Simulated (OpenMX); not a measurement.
TlBr under changes of volume

One of the cells (31.522 Å³/atom); the others are scaled copies at fixed shape and fractional positions:

```
Tl Br
1.0
     3.98000    0.00000    0.00000
     0.00000    3.98000    0.00000
     0.00000    0.00000    3.98000
Tl Br
1 1
Direct
  0.00000 0.00000 0.00000
  0.50000 0.50000 0.50000
```

- Program: OpenMX 3.8.5
- Functional: LDA
- Potentials or basis: OpenMX 2013 LDA set, Tl8.0-s3p2d2f1, Br7.0-s3p2d2, fixed grid of 54 × 54 × 54 points
- k mesh: 7 × 7 × 7
- Occupations: fermi-dirac, width 0.05 eV
- Spin: no spin polarisation

```tsv
volume (Å³/atom)	energy over the lowest point (meV/atom)	gap on the mesh (eV)
29.631	0.00	2.04
30.262	?	?
30.892	11.57	2.09
31.522	19.96	2.11
32.153	29.66	2.13
32.783	40.48	2.16
33.414	52.12	2.18
```

**Question.** What does the run at 30.262 Å³/atom give?

**Answer.** Energy over the lowest point 4.80 meV/atom; gap on the mesh 2.06 eV.

Worked out: A Birch-Murnaghan fit of order 3 (a polynomial in V^(-2/3)) to the other rows has its minimum at 28.76 Å³/atom, just outside them, with B0 = V·E''(V) = 35 GPa and B' = 7.0. It gives 4.81 meV/atom at 30.262 Å³/atom, against the run's 4.80. A straight line through the other rows of the gap, of slope 1.16 eV per unit of ln V (its deformation potential), gives 2.06 eV, against the run's 2.06.

Energies are extrapolated to zero smearing.

Caveats: the basis has few d functions beyond the semicore shells, which can make volumes several per cent too large; spin-orbit coupling is left out, which as a rule narrows the gap of such compounds by several tenths of an eV; an odd mesh through Γ misses points on the zone boundary, where band edges often lie; the basis of atomic orbitals isn't converged, which shifts pressures, moduli and gaps.

Timing: 7 timed runs behind this (LDA single point; inputs of 2 atoms) needed 82 to 97 s of wall time each (median 86 s), on one thread of Arm Neoverse V2. Launch command: `openmx TlBr.dat -nt 1 > TlBr.std`. The hosts were shared with other jobs.
